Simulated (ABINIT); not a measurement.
The system is SnSe.

```
CELL_PARAMETERS angstrom
0.00000 3.01000 3.01000
3.01000 0.00000 3.01000
3.01000 3.01000 0.00000
ATOMIC_POSITIONS crystal
Sn 0.00000 0.00000 0.00000
Se 0.50000 0.50000 0.50000
```

Measurements of this composition are mostly on another form, of space group No. 62.

* Program: ABINIT 10.8.3 (patched build)
* Task: single point
* Functional: PBE
* Potentials or basis: JTH PAW PBE v2.0
* Cutoff: 599 eV
* k mesh: 8 × 8 × 8
* Occupations: fermi-dirac, width 0.05 eV
* Spin: no spin polarisation

On this cell: pressure 0.9 GPa; largest force zero by symmetry; band gap on the k mesh 0.59 eV, direct.

The same run follows on a disturbed copy (atoms moved at random, drawn with an rms of 0.05 Å):

```
Sn Se
1.0
     0.00000    3.01000    3.01000
     3.01000    0.00000    3.01000
     3.01000    3.01000    0.00000
Sn Se
1 1
Direct
  0.98160 0.00231 0.00640
  0.49638 0.50511 0.50362
```

Question: What does the disturbed cell give?

Answer: The energy moves by +0.0 meV/atom; pressure 0.9 GPa; largest force 0.008 eV/Å; band gap on the k mesh 0.58 eV, direct.

Forces on the atoms (eV/Å):
```
Sn   0.002  0.005  0.005
Se  -0.002 -0.005 -0.005
```

Caveats: spin-orbit coupling is left out, which moves the levels of the heavy elements.

A k mesh can miss the band edges.

Timing: of two timed runs behind this (PBE single point; inputs of 2 atoms), the shorter took 25 s of wall time and the longer 3.3 min, on one thread of Arm Neoverse V1. Launch command: `abinit run.abi > log 2>&1`. The hosts were shared with other jobs, which can slow a run.
